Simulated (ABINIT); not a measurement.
# Ga (P2_1/m) in ABINIT: reference runs, part 2 of 2

ABINIT 10.8.3 (patched build).

## 3. Single point, PBE

Input file run.py:

```python
import json, os
import numpy as np
from ase.units import GPa
from ase.calculators.abinit import Abinit, AbinitProfile
from ase import Atoms

atoms = Atoms(['Ga', 'Ga'],
              cell=[[2.7784220849, 0.0, 0.0], [0.0, 3.28160879, 0.0], [-1.3434310986, 0.0, 3.9902731763]],
              scaled_positions=[[0.13459627, 0.75, 0.77016683], [0.86540373, 0.25, 0.22983317]],
              pbc=True)

profile = AbinitProfile(command='abinit', pp_paths=[os.path.abspath('pseudos')])
params = dict(
    pps='pawxml', xc='PBE',
    chksymtnons=0,
    tolsym=1e-06,
    ecut=462.5936,
    pawecutdg=925.1871,
    kptopt=1,
    ngkpt=[10, 8, 7],
    nshiftk=1,
    shiftk=[0.0, 0.0, 0.0],
    ixc=11,
    nband=17,
    occopt=3,
    tsmear=0.05,
    nstep=100,
    tolvrs=1e-09,
    prtwf=0,
    prtden=0,
)

atoms.calc = Abinit(profile=profile, directory='run', **params)
energy = atoms.get_potential_energy()
forces = atoms.get_forces()
stress = atoms.get_stress()
print(f'energy {energy:.6f} eV')
print('forces (eV/A)')
print(np.round(forces, 5))
print('stress (GPa, Voigt, tension positive)', np.round(stress / GPa, 4))
json.dump(dict(energy=energy, forces=forces.tolist(), stress=stress.tolist(), cell=atoms.cell.tolist(), frac=atoms.get_scaled_positions(wrap=False).tolist()), open('results.json', 'w'))
```

Potentials or basis: JTH PAW PBE v2.0.

Launch:

```
> python run.py
```

Log:

```text
energy -4303.561470 eV
forces (eV/A)
[[-0.00631 -0.      -0.08746]
 [ 0.00631 -0.       0.08746]]
stress (GPa, Voigt, tension positive) [-3.5049 -1.6627 -3.3529  0.      0.4114  0.    ]
```

abinit.in:

```text
chksymtnons 0
ecut 462.5936 eV
ixc 11
kptopt 1
natom 2
nband 17
ngkpt
10 8 7
nshiftk 1
nsppol 1
nstep 100
occopt 3
pawecutdg 925.1871 eV
prtden 0
prtwf 0
shiftk
0.0 0.0 0.0
tolsym 1e-06
tolvrs 1e-09
tsmear 0.05 eV
#Definition of the unit cell
acell
1.00000000000000 1.00000000000000 1.00000000000000 Angstrom
rprim
2.77842208490000 0.00000000000000 0.00000000000000
0.00000000000000 3.28160879000000 0.00000000000000
-1.34343109860000 0.00000000000000 3.99027317630000
chkprim 0 # Allow non-primitive cells
#Definition of the atom types
ntypat 1
znucl 31
#Enumerate different atomic species
typat
 1 1
pseudos "./pseudos/Ga.GGA_PBE-JTH.xml"
#Definition of the atoms
xcart
-1.24854360359743 4.65100639892933 5.80746105780050
3.96028356074905 1.55033546630978 1.73306241267991
chkexit 1 # abinit.exit file in the running directory terminates after the current SCF
```

abinit.abo:

```text
.Version 10.8.3 of ABINIT
 Symmetries : space group P2_1/m (# 11); Bravais mP (primitive monocl.)
================================================================================
 Values of the parameters that define the memory need of the present run
     intxc =       0    ionmov =       0      iscf =      17    lmnmax =      18
     lnmax =       6     mgfft =      30  mpssoang =       3    mqgrid =    3001
[... 263 lines left out ...]
           strten     -1.1913043782E-04 -5.6513761716E-05 -1.1396338695E-04
                       0.0000000000E+00  1.3982556146E-05  0.0000000000E+00
           xangst     -6.6070082139E-01  2.4612065924E+00  3.0731760429E+00
                       2.0956918076E+00  8.2040219744E-01  9.1709713324E-01
             xred      1.3459626999E-01  7.4999999998E-01  7.7016682997E-01
                       8.6540372997E-01  2.4999999998E-01  2.2983316999E-01
 Calculation completed.
```

Hardware: 1 thread of Arm Neoverse V1, shared host.

Results:

| Quantity | Value |
| --- | --- |
| Free energy | -4303.5617 eV |
| Pressure | 2.8 GPa |
| Largest force | 0.088 eV/Å |
| Band gap on the k mesh | none (metal or under the smearing width) |
| Valence electrons inside the program's atomic spheres | Ga 11.02 (radii [1.1132] Å) |

Forces in eV/Å, atoms in the order of the input:
```
Ga  -0.006  0.000 -0.087
Ga   0.006  0.000  0.087
```

Levels at points of the mesh, in eV from the Fermi level:
```
           k point  band 9  band 10  band 11  band 12  band 13  band 14  band 15  band 16  band 17
(0.00, 0.00, 0.00)  -14.77   -14.63   -11.40    -2.08    -1.44     1.82     5.61     9.19    10.35
(0.50, 0.00, 0.00)  -14.68   -14.66    -6.26    -5.28    -1.40     0.22     6.19     6.60     8.71
(0.00, 0.50, 0.00)  -14.69   -14.69    -7.82    -7.82     1.74     1.74     2.69     2.69    11.54
(0.50, 0.50, 0.00)  -14.65   -14.65    -2.91    -2.91    -1.72    -1.72     2.18     2.18     4.58
```

## 4. Single point, PBE (atoms moved at random, drawn with an rms of 0.05 Å)

Input file run.abi:

```
# Pseudopotentials
pp_dirpath "./"
pseudos "Ga.GGA_PBE-JTH.xml"

# Structure
acell 3*1.0
rprim
     5.2504567991     0.0000000000     0.0000000000
     0.0000000000     6.2013418613     0.0000000000
    -2.5387168437     0.0000000000     7.5405234656
ntypat 1
znucl 31
natom 2
typat 1 1
xred
     0.1313560000     0.7476030000     0.7672330000
     0.8576800000     0.2572700000     0.2275200000
chkprim 0
chksymtnons 0
tolsym 1.0e-6

# Plane-wave basis
ecut 17.0
pawecutdg 34.0

# k points
kptopt 1
ngkpt 10 8 7
nshiftk 1
shiftk 0.0 0.0 0.0

# Exchange and correlation
ixc 11

# Bands and occupations
nband 17
occopt 3
tsmear 0.05 eV

# SCF cycle
nstep 100
tolvrs 1.0e-9

# Output
iomode 3
prtwf 0
prtden 0
prteig 0
prtebands 0
enunit 1
```

Launch:

```
> abinit run.abi > log 2>&1
```

Hardware: 1 thread of Arm Neoverse V1, shared host.

The run converged. Its results:

```yaml
Free_energy: -4303.5607 eV
Pressure: 2.8 GPa
Largest_force: 0.099 eV/Å
Band_gap_on_the_k_mesh: none (metal or under the smearing width)
Valence_electrons_inside_the_program's_atomic_spheres: Ga 11.02 (radii [1.1132] Å)
```

Forces on the atoms (eV/Å):
```
Ga  -0.011  0.063 -0.076
Ga   0.011 -0.063  0.076
```

Stress tensor (GPa, compression positive):
```
 3.48  0.02 -0.36
 0.02  1.68  0.01
-0.36  0.01  3.38
```

Levels at points of the mesh, in eV from the Fermi level:
```
           k point  band 10  band 11  band 12  band 13  band 14  band 15  band 16  band 17
(0.00, 0.00, 0.00)   -14.63   -11.40    -2.08    -1.44     1.83     5.60     9.19    10.35
(0.50, 0.00, 0.00)   -14.66    -6.25    -5.29    -1.38     0.21     6.21     6.62     8.66
(0.00, 0.50, 0.00)   -14.69    -7.90    -7.75     1.65     1.83     2.68     2.70    11.52
(0.50, 0.50, 0.00)   -14.65    -2.96    -2.83    -1.81    -1.66     2.11     2.22     4.61
```

## 5. Equation of state, PBE

Input file run.abi:

```
# Datasets: one volume each
ndtset 7
getwfk -1
scalecart1 3*0.9795861087
scalecart2 3*0.9864848297
scalecart3 3*0.9932883884
scalecart4 3*1.0000000000
scalecart5 3*1.0066227096
scalecart6 3*1.0131594038
scalecart7 3*1.0196128224

# Pseudopotentials
pp_dirpath "./"
pseudos "Ga.GGA_PBE-JTH.xml"

# Structure
acell 5.2504567991 6.2013418613 7.9564173689
rprim
     1.0000000000     0.0000000000     0.0000000000
     0.0000000000     1.0000000000     0.0000000000
    -0.3190778872     0.0000000000     0.9477284959
ntypat 1
znucl 31
natom 2
typat 1 1
xred
     0.1345962700     0.7500000000     0.7701668300
     0.8654037300     0.2500000000     0.2298331700
chkprim 0
chksymtnons 0
tolsym 1.0e-6

# Plane-wave basis
ecut 17.0
pawecutdg 34.0

# k points
kptopt 1
ngkpt 10 8 7
nshiftk 1
shiftk 0.0 0.0 0.0

# Exchange and correlation
ixc 11

# Bands and occupations
nband 17
occopt 3
tsmear 0.05 eV

# SCF cycle
nstep 100
tolvrs 1.0e-9

# Output
iomode 3
prtwf 1
prtden 0
prteig 0
prtebands 0
enunit 1
```

Launch:

```
> abinit run.abi > log 2>&1
```

Results (log left out):

```yaml
Equilibrium_volume: "19.22 Å³/atom (rough: see the caveat)"
Bulk_modulus_at_fixed_shape_and_positions: 49 GPa (rough)
```

Energy against volume, from the lowest point:
| volume (Å³/atom) | energy (meV/atom) |
| --- | --- |
| 17.100 | 45.31 |
| 17.463 | 29.85 |
| 17.827 | 18.01 |
| 18.191 | 9.45 |
| 18.555 | 3.80 |
| 18.919 | 0.71 |
| 19.283 | 0.00 |

Caveat: pressures at fixed basis lie under the slope of the energies; the minimum lies near or beyond the end of the volumes run; the cell was scaled at fixed shape and fractional positions, which overstates the stiffness of a crystal with free parameters, most of all of layers and chains.

## 6. The runs side by side

```tsv
task	cell	gap on the mesh (eV)	pressure (GPa)	largest force (eV/Å)
single point	as given	none	2.8	0.09
single point	atoms moved at random, drawn with an rms of 0.05 Å	none	2.8	0.10
equation of state	as given	-	-	-
```

Alike in all rows: level PBE; potentials or basis JTH PAW PBE v2.0; no spin polarisation; k mesh 10 × 8 × 7; cutoff (eV) 463; smearing fermi-dirac 0.05 eV.

Caveats: pressures at fixed basis lie under the slope of the energies (some runs); the minimum lies near or beyond the end of the volumes run (some runs); the cell was scaled at fixed shape and fractional positions, which overstates the stiffness of a crystal with free parameters, most of all of layers and chains (some runs).

Absolute energies hang on the potentials; compare differences alone.
